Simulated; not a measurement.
# Ni3Ge: random displacements

These are results of an electronic-structure code, DFT PBEsol, scalar-relativistic, plane waves, PAW, not measurements. Settings: plane waves to 420 eV, k-mesh 14×14×14 (Γ-centred), Gaussian smearing 0.15 eV. No spin polarisation. A magnetic state may lie lower. Energies are free energies at this smearing, counted from the undisturbed cell; pressure is positive in compression.

The starting cell (relaxed at this level; it needn't be the usual structure):

```
Ni Ge
1.0
     3.52491    0.00000    0.00000
     0.00000    3.52491    0.00000
     0.00000    0.00000    3.52491
Ni Ge
3 1
Direct
  0.50000 0.00000 0.50000
  0.00000 0.50000 0.50000
  0.50000 0.50000 0.00000
  0.00000 0.00000 0.00000
```

The atoms are displaced (Å, in the unstrained cell):

| atom | ux | uy | uz |
| --- | --- | --- | --- |
| Ni1 | -0.019 | -0.013 | -0.011 |
| Ni2 | 0.013 | -0.017 | -0.033 |
| Ni3 | 0.020 | 0.012 | 0.021 |
| Ge4 | -0.013 | 0.017 | 0.023 |

Strain (Voigt, engineering shear): (0.0301, 0.0142, -0.0138, 0.0664, -0.0780, 0.0074).

Task: What are the energy change, the stress and the forces?

Result: ΔE = 58.3 meV/atom; stress (xx, yy, zz, yz, xz, xy; compression positive) (-6.14, -4.36, 1.04, -7.90, 8.72, -0.64) GPa.
```tsv
atom	Fx (eV/Å)	Fy	Fz
Ni1	0.23	0.04	0.24
Ni2	0.04	0.05	0.46
Ni3	-0.25	-0.06	-0.42
Ge4	-0.02	-0.03	-0.28
```

Cost: 1 run of about 1.5 core-minutes, on AMD EPYC 9R45 (Zen 5) (shared hosts).